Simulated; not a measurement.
Input, command and steps of a relaxation.

```yaml
crystal:
  lattice:
    - [3.5770808834, 0.0, 0.0]
    - [-1.7885404417, 3.0978429164, 0.0]
    - [0.0, 0.0, 6.9476652506]
  atoms:
    - { symbol: Al, position: [0.0, 0.0, 0.008307291] }
    - { symbol: Ag, position: [0.3333333333, 0.6666666667, 0.5433228605] }
    - { symbol: S, position: [0.3333333333, 0.6666666667, 0.1892953475] }
    - { symbol: S, position: [0.6666666667, 0.3333333333, 0.804074501] }
basis:
  ecutwfc: 420
kpoints:
  mp_grid: { grid: [9, 9, 4] }
hamiltonian:
  xc: pbe
scf:
  occupations: { method: gaussian, width: 0.02 }
output:
  forces: true
  stress: true
  eigenvalues: true
relax:
  adjacent_minimum: "off"
  f_tol: 0.01
  max_steps: 30
  cell: { stress_tol: 0.1, fix: [volume] }
```

```bash
dft run input.yaml --threads 1 --pin off --max-ram 2560MiB --backend cpu --events-out ev --progress --plain --runs-dir out
```

These are results of DFT PBE, scalar-relativistic, plane waves, PAW, not measurements.

The volume is held at 1.03 times that of the relaxed cell.

Of 4 frames 3 are shown, positions in Å and forces in eV/Å; the SCF threshold varies from step to step. Steps run on the plane waves of an earlier cell, with a Pulay correction in the pressure. The basis is chosen afresh for the last frame, the zero of the energies, and at times for earlier ones too; energy and pressure step there, also at an unchanged geometry.

```xyz
4
Lattice="3.5771 0.0000 0.0000 -1.7885 3.0978 0.0000 0.0000 0.0000 6.9477" Properties=species:S:1:pos:R:3:forces:R:3 pbc="T T T" step=1 free_energy_over_end_meV_per_atom=0.30 pressure_GPa=-2.27
Al    0.0000    0.0000    0.0577    0.0000    0.0000    0.0264
Ag    0.0000    2.0652    3.7748    0.0000    0.0000   -0.0076
S     0.0000    2.0652    1.3152    0.0000    0.0000   -0.1161
S     1.7885    1.0326    5.5864    0.0000    0.0000    0.0972
4
Lattice="3.5880 0.0000 0.0000 -1.7940 3.1073 0.0000 0.0000 0.0000 6.9053" Properties=species:S:1:pos:R:3:forces:R:3 pbc="T T T" step=2 free_energy_over_end_meV_per_atom=0.19 pressure_GPa=-1.98
Al    0.0000    0.0000    0.0572    0.0000    0.0000    0.0025
Ag    0.0000    2.0716    3.7539    0.0000    0.0000   -0.0084
S     0.0000    2.0716    1.2942    0.0000    0.0000    0.0653
S     1.7940    1.0358    5.5633    0.0000    0.0000   -0.0594
4
Lattice="3.5823 0.0000 0.0000 -1.7911 3.1023 0.0000 0.0000 0.0000 6.9275" Properties=species:S:1:pos:R:3:forces:R:3 pbc="T T T" step=4 free_energy_over_end_meV_per_atom=0.00 pressure_GPa=-2.10
Al    0.0000    0.0000    0.0583    0.0000    0.0000    0.0006
Ag    0.0000    2.0682    3.7633    0.0000    0.0000   -0.0007
S     0.0000    2.0682    1.3035    0.0000    0.0000   -0.0027
S     1.7911    1.0341    5.5778    0.0000    0.0000    0.0029
```

Time: 27 s on 1 thread of Arm Neoverse V1, with other jobs on the host, peak memory 0.39 GiB.